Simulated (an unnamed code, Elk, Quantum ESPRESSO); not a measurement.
**One calculation of SrO, 3 ways**

```
Sr O
1.0
     0.00000    2.56630    2.56630
     2.56630    0.00000    2.56630
     2.56630    2.56630    0.00000
Sr O
1 1
Direct
  0.50000 0.50000 0.50000
  0.00000 0.00000 0.00000
```

Alike in all runs: task equation of state; functional PBEsol; k mesh 9 × 9 × 9; occupations fermi-dirac, width 0.05 eV; no spin polarisation; no spin-orbit coupling.

```tsv
program and potentials	plane-wave cutoff (eV)	notes	equilibrium volume (Å³/atom)	bulk modulus (GPa)
Elk, all-electron APW+lo, large basis	-	-	16.80	93.6
unnamed code, all-electron LAPW, scalar-relativistic	-	-	?	?
Quantum ESPRESSO, PseudoDojo 0.4.1 SR PBEsol standard	1143	-	16.77	94.1
```

Task: Estimate from the other rows what the run with the unnamed code, all-electron LAPW, scalar-relativistic gave.

Result: Equilibrium volume 16.80 Å³/atom; bulk modulus 93.9 GPa. The other rows, which needn't bracket it: equilibrium volume 16.77 to 16.80; bulk modulus 93.6 to 94.1.

The unnamed code was a development build. The version of Quantum ESPRESSO was 7.5.
